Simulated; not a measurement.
# NbN: response to strain

Aim: deform NbN (zz strain of +2 %) and compute stress, forces and field gradients with LAPW, PAW and all-electron datasets made for the crystal.

Program: an electronic-structure code. Level of theory: DFT PBE, scalar-relativistic. These are calculated values, not measurements.

## (1) The starting structure

It takes space group Fm-3m (No. 225, cubic). Conventional cell: a = 4.389 Å, b = 4.389 Å, c = 4.389 Å, α = 90.00°, β = 90.00°, γ = 90.00°. Nb (site symmetry m-3m) is surrounded by 6 N at 2.19 Å. N (site symmetry m-3m) has 6 Nb at 2.19 Å as nearest neighbours.

As a file:

```
CELL_PARAMETERS angstrom
0.00000 2.19450 2.19450
2.19450 0.00000 2.19450
2.19450 2.19450 0.00000
ATOMIC_POSITIONS crystal
Nb 0.50000 0.50000 0.50000
N 0.00000 0.00000 0.00000
```

Atoms are numbered in the order of the input: Nb1, N2.

## (2) After the deformation

Space group Fm-3m before, I4/mmm after.

## (3) All-electron LAPW

Input file input.yaml:

```yaml
crystal:
  lattice:
    - [0.0, 2.1945, 2.23839]
    - [2.1945, 0.0, 2.23839]
    - [2.1945, 2.1945, 0.0]
  atoms:
    - { symbol: Nb, position: [0.5, 0.5, 0.5] }
    - { symbol: "N", position: [0.0, 0.0, 0.0] }
kpoints:
  mp_grid: { grid: [13, 13, 13] }
  band_path:
    path:
      - [0.0, 0.0, 0.0]
      - [0.0, 0.5, 0.5]
      - [0.25, 0.75, 0.5]
      - [0.0, 0.5, 0.0]
      - [0.0, 0.0, 0.0]
      - [0.5, 0.5, 0.0]
      - [0.3701460977, 0.6298539023, 0.0]
      - [-0.3701460977, 0.3701460977, 0.0]
      - [0.0, 0.0, 0.0]
    npoints: 5
scf:
  occupations: { method: fermi_dirac, width: 0.08 }
hamiltonian:
  xc: pbe
  pseudopotentials: { kind: all_electron, lapw: { basis_error: 0.00025 } }
output:
  forces: true
  stress: true
  eigenvalues: true
```

The run is started by

```
dft run input.yaml --threads 1 --pin off --max-ram 3072MiB --backend cpu --events-out ev --progress --plain --runs-dir out
```

## (4) PAW with frozen cores

Input file input.yaml:

```yaml
crystal:
  lattice:
    - [0.0, 2.1945, 2.23839]
    - [2.1945, 0.0, 2.23839]
    - [2.1945, 2.1945, 0.0]
  atoms:
    - { symbol: Nb, position: [0.5, 0.5, 0.5] }
    - { symbol: "N", position: [0.0, 0.0, 0.0] }
kpoints:
  mp_grid: { grid: [13, 13, 13] }
scf:
  occupations: { method: fermi_dirac, width: 0.08 }
hamiltonian:
  xc: pbe
  pseudopotentials: { kind: paw }
output:
  forces: true
  stress: true
  eigenvalues: true
  efg: { contact_densities: true }
```

## (5) All-electron PAW on datasets made for the crystal

Edit input.yaml of step 4 so:

```diff
@@ -14,3 +14,3 @@
   xc: pbe
-  pseudopotentials: { kind: paw }
+  pseudopotentials: { kind: all_electron, datasets: crystal }
 output:
```

(Steps that only read results are left out.)

Before running it: what results should come out? Wanted: pressure; largest shear or deviatoric stress.

The runs gave:

| quantity | value |
| --- | --- |
| pressure | LAPW 0.96, PAW 1.00, crystal datasets 0.96 GPa |
| largest shear or deviatoric stress (LAPW) | 7.16 GPa |

**Reading.** The largest part of the stress beyond the pressure is 7.16 GPa in size, in the zz component; the atoms are carried along and not relaxed. No run of the undeformed cell stands beside it, so the pressure holds what the given cell had before the change. PAW: stress within 0.04 GPa of LAPW. Crystal datasets: stress within 0.01 GPa of LAPW.

Time and hardware: 3 timed runs behind this (inputs of 2 atoms) needed 5.8 to 64 s of wall time each, on one thread of Arm Neoverse V1. The hosts were shared, so the times are rough. The program was a development build.
